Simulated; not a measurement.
## Several inputs for CaBr2 with hydrogen replacing Br

Cell: a supercell of CaBr2 (space group Pnnm) built from a computed structure from the Materials Project (it need not be an observed phase), with all atoms left at the host's positions.

Space group Cm (No. 8); a = 19.1807, b = 8.7315, c = 13.3099 Å, β = 133.94°.

| site | Wyckoff | site symmetry | x | y | z |
| --- | --- | --- | --- | --- | --- |
| Ca1 | 2a | m | 0.0000 | 0.0000 | 0.0000 |
| Ca2 | 2a | m | 0.0000 | 0.5000 | 0.0000 |
| Ca3 | 2a | m | 0.5000 | 0.0000 | 0.5000 |
| Ca4 | 2a | m | 0.0000 | 0.0000 | 0.5000 |
| Ca5 | 4b | 1 | 0.7500 | 0.7500 | 0.0000 |
| Ca7 | 4b | 1 | 0.2500 | 0.7500 | 0.5000 |
| H | 2a | m | 0.8363 | 0.0000 | 0.9740 |
| Br10 | 2a | m | 0.8363 | 0.5000 | 0.9740 |
| Br11 | 2a | m | 0.3363 | 0.0000 | 0.4740 |
| Br12 | 2a | m | 0.8363 | 0.0000 | 0.4740 |
| Br13 | 2a | m | 0.6637 | 0.0000 | 0.0260 |
| Br14 | 2a | m | 0.6637 | 0.5000 | 0.0260 |
| Br15 | 2a | m | 0.6637 | 0.5000 | 0.5260 |
| Br16 | 2a | m | 0.1637 | 0.5000 | 0.5260 |
| Br17 | 4b | 1 | 0.9137 | 0.7500 | 0.3015 |
| Br19 | 4b | 1 | 0.4137 | 0.7500 | 0.8015 |
| Br21 | 4b | 1 | 0.5863 | 0.7500 | 0.6985 |
| Br23 | 4b | 1 | 0.0863 | 0.7500 | 0.1985 |

One atom of each set is listed; the run and its k-mesh use a cell of 24 atoms with edges of 10.54, 10.54, 10.54 Å.

Reference run. All values are calculated (DFT, PBE, plane waves and PAW, scalar-relativistic, 420 eV cutoff, Γ-centred 3×3×3 k-points, Fermi–Dirac smearing 0.01 eV), not measured.

It gives V_zz (10²¹ V/m²) Br14 -12.56 (η 0.50), Ca1 1.19 (η 0.86), among others. Each of these runs changes the input as listed (caps on SCF iterations aside):

A. hamiltonian.dispersion: not typed → d4; scf.mixing.preconditioner: not typed → kerker
B. basis.ecutwfc: not typed → 120 eV

**Question.** Which of these changes matter for the gradients?

**Answer.** 

```
run  Br14 V_zz (η)  Ca1 V_zz (η)  largest change of a gradient tensor, all atoms                                         note
  A  -12.56 (0.50)   1.19 (0.86)                                            0.00                                    converged
  B   -9.50 (0.43)   1.11 (0.97)                                            3.06  converged; cutoff below the recommended one
```

Run B moves them most, on Br14 (V_zz from -12.56 to -9.50). Run B holds a cutoff far too low, so its numbers aren't properties of the crystal.

On the reference run: The defect repeats with the cell of 24 atoms, so it feels its images: sites between two images don't show the values beside a lone defect, and zeros or small values of η there can come from the images' arrangement. Br and Ca carry a gradient in the pure host already, so the values there aren't the defect's effect alone. The neighbours have not yet relaxed around the defect (largest force 0.64 eV/Å), so a real crystal will differ.

Run times: 3 timed runs behind this (inputs of 24 atoms) took 22 s to 1.8 min of wall time each, on one thread of Intel Xeon Platinum 8488C (Sapphire Rapids). Launch command: `dft run input.yaml --threads 1 --pin off --max-ram 3072MiB --backend cpu --events-out ev --progress --plain --runs-dir out`. The machines were shared with other jobs. The program was a development build.
